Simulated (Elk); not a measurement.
PbS (Galena):

```
CELL_PARAMETERS angstrom
0.00000 2.96575 2.96575
2.96575 0.00000 2.96575
2.96575 2.96575 0.00000
ATOMIC_POSITIONS crystal
Pb 0.00000 0.00000 0.00000
S 0.50000 0.50000 0.50000
```

Base run:

* Program: Elk 11.2.3 (patched build)
* Functional: TB-mBJ
* Potentials or basis: APW+lo
* rgkmax: 8
* k mesh: 8 × 8 × 8
* Occupations: fermi-dirac, width 0.05 eV
* Spin: no spin polarisation

Its results: band gap on the k mesh 1.00 eV, direct.

Problem. The run is repeated on the same cell with these changes: spin from no spin polarisation to spin-orbit coupling, no magnetisation. What comes out?

Solution. Band gap on the k mesh 0.66 eV, direct.

Spin-orbit coupling splits the band edges, which narrows the gap.

Caveats: this is a model potential without an energy functional, so only levels have meaning; some core charge leaks from the spheres; spin-orbit coupling is left out, which as a rule narrows the gap of such compounds by several tenths of an eV (some runs); spin-orbit coupling enters by a second variation, which tends to give splittings of heavy p shells too low and no reliable volumes (some runs).

Wall-clock times with 2 atoms in the input: TB-mBJ band structure, 2.3 min; TB-mBJ band structure with spin-orbit coupling, 8.4 min. They ran on 4 threads of Arm Neoverse V2. Launch command: `OMP_NUM_THREADS=4 elk`. Each time covers all that its run computed. The hosts were shared with other jobs, which can slow a run.
